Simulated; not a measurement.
ZrSeS:

```xyz
3
Lattice="3.7500 0.0000 0.0000 -1.8750 3.2476 0.0000 0.0000 0.0000 6.2348" Properties=species:S:1:pos:R:3 pbc="T T T"
Zr    0.0000    0.0000    0.0780
Se    1.8750    1.0825    4.6972
S     0.0000    2.1651    1.4596
```

The cell comes from a database or a generator and needn't be the stable form of this composition.

| Item | Value |
| --- | --- |
| Program | unnamed code |
| Task | relaxation of cell and atoms |
| Functional | PBEsol |
| Dispersion | D3(BJ) |
| Potentials or basis | built-in PAW |
| Cutoff | 420 eV (not typed: the program's choice for these potentials) |
| k mesh | 8 × 8 × 5 |
| Occupations | fermi-dirac, width 0.05 eV |
| Spin | no spin polarisation |

At the start: volume 25.31 Å³/atom.

**Question.** How do energy, volume and symmetry change on relaxing?

**Answer.** It ends after 7 steps and the volume is 21.59 Å³/atom (-14.7 %); space group P3m1 (No. 156, to 0.05 Å).

Step by step:
```csv
step,energy change (eV),largest force (eV/Å),volume (Å³)
1,0.0000,0.1633,75.93
2,-0.1202,0.1886,66.05
3,-0.1592,0.1446,63.88
4,-0.1632,0.0326,65.22
5,-0.1638,0.0033,64.73
6,-0.1638,0.0003,64.77
7,-0.1629,0.0004,64.77
```

Final structure:
```
CELL_PARAMETERS angstrom
3.62460 0.00000 0.00000
-1.81230 3.13900 0.00000
0.00000 0.00000 5.69279
ATOMIC_POSITIONS crystal
Zr 0.00000 0.00000 0.01326
Se 0.66667 0.33333 0.72428
S 0.33333 0.66667 0.26246
```

Caveat: the plane-wave basis is chosen anew once the cell has moved, so the energies of steps on either side of that aren't comparable; the PAW data sets come from PBE, with cores solved anew for the run's functional, which leaves a small shift of forces and pressure.

The PBEsol+D3(BJ) cell relaxation behind this (3 atoms in its input) needed 29 s on 2 threads of Arm Neoverse V2, with a peak memory of 0.44 GiB. Launch command: `dft run input.yaml --threads 2 --pin off --max-ram 5632MiB --backend cpu --events-out ev --progress --plain --runs-dir out`. The host was shared with other jobs. The program was a development build.
